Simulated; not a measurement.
A first try at an all-electron equation of state of AlAs, space group Fm-3m, using the program through its Python package.

`run_eos_lapw.py`
```python
"""All-electron equation of state of AlAs."""

import dft as az
from ase.eos import EquationOfState
from ase.units import GPa
import numpy as np

VECTORS = np.array([
    [0.0, 2.64846, 2.64846],
    [2.64846, 0.0, 2.64846],
    [2.64846, 2.64846, 0.0],
])
SITES = [
    ("Al", [0.5, 0.5, 0.5]),
    ("As", [0.0, 0.0, 0.0]),
]


def make_crystal(cell):
    crystal = az.Crystal(lattice=az.Lattice.of(cell))
    for symbol, position in SITES:
        crystal = crystal.atom(symbol, position)
    return crystal

volumes, energies = [], []
for scale in np.linspace(0.94, 1.06, 5):
    cell = VECTORS * scale ** (1 / 3)
    setup = (
        make_crystal(cell).calculation()
        .functional("PBEsol")
        .occupations("fixed")
        .kpoints(6, 6, 6)
        .pseudopotentials("all_electron", lapw=True)
    )
    summary = setup.run(threads=1, backend="cpu").report
    volumes.append(abs(np.linalg.det(cell)) / len(SITES))
    energies.append(summary["free_energy_ev"] / len(SITES))
    print(f"{scale:.3f} {volumes[-1]:9.4f} A^3/atom {energies[-1]:16.5f} eV/atom  (estimated basis error {1000 * summary['lapw_basis_errors']['total_ev_per_atom']:.2f} meV/atom)")
v0, e0, bulk = EquationOfState(volumes, energies, eos="birchmurnaghan").fit()
print(f"V0 = {v0:.4f} A^3/atom, B0 = {bulk / GPa:.1f} GPa")
```

```console
$ python run_eos_lapw.py
RunWarning: iter 1: σ=0 fill of 17 bands saw a band overlap (occupied 11.3871 eV > unoccupied 9.6057 eV) — on an unconverged iterate often a transient of an unconverged empty band; one that stands at [...]
RunWarning: the bands overlap at the fill by count (17 filled at each k-point of a channel): the highest filled level, 11.757912 eV at k-index 8, stands 2.3641 eV over the lowest empty one, 9.393785 [...]
0.940   17.4626 A^3/atom     -34037.82969 eV/atom  (estimated basis error 0.09 meV/atom)
0.970   18.0199 A^3/atom     -34037.83226 eV/atom  (estimated basis error 0.09 meV/atom)
1.000   18.5772 A^3/atom     -34037.82522 eV/atom  (estimated basis error 0.09 meV/atom)
1.030   19.1345 A^3/atom     -34037.81006 eV/atom  (estimated basis error 0.09 meV/atom)
1.060   19.6918 A^3/atom     -34037.78803 eV/atom  (estimated basis error 0.09 meV/atom)
V0 = 17.8776 A^3/atom, B0 = 92.2 GPa
```
(Warnings from the package without file and line, shortened, repeats left out.)

No error stopped it. What is wrong with the input all the same?

The fault: fixed occupations, though the bands overlap at this level of theory. Mended:

```diff
--- before
+++ after
@@ -30,3 +30,3 @@
         .functional("PBEsol")
-        .occupations("fixed")
+        .occupations("fermi_dirac", width=0.1)
         .kpoints(6, 6, 6)
```

The mended script runs so:

```console
$ python run_eos_lapw.py
0.940   17.4626 A^3/atom     -34037.93331 eV/atom  (estimated basis error 0.09 meV/atom)
0.970   18.0199 A^3/atom     -34037.94118 eV/atom  (estimated basis error 0.09 meV/atom)
1.000   18.5772 A^3/atom     -34037.93924 eV/atom  (estimated basis error 0.09 meV/atom)
1.030   19.1345 A^3/atom     -34037.92897 eV/atom  (estimated basis error 0.09 meV/atom)
1.060   19.6918 A^3/atom     -34037.91159 eV/atom  (estimated basis error 0.09 meV/atom)
V0 = 18.1776 A^3/atom, B0 = 87.5 GPa
```

What to keep in mind:
- All-electron totals depend on functional, relativistic treatment and basis; only differences at equal settings carry meaning.
- For a metal this k-point mesh is coarse: on a finer one energies can move by several to tens of meV an atom and pressures by half a GPa or more, differences at one mesh by less.
- This cell is a computed structure, which may not be the phase found in nature.
- Timing: 26 s on 1 thread of Intel(R) Xeon(R) Processor @ 2.30GHz, with other jobs on the host, peak memory 0.41 GiB.
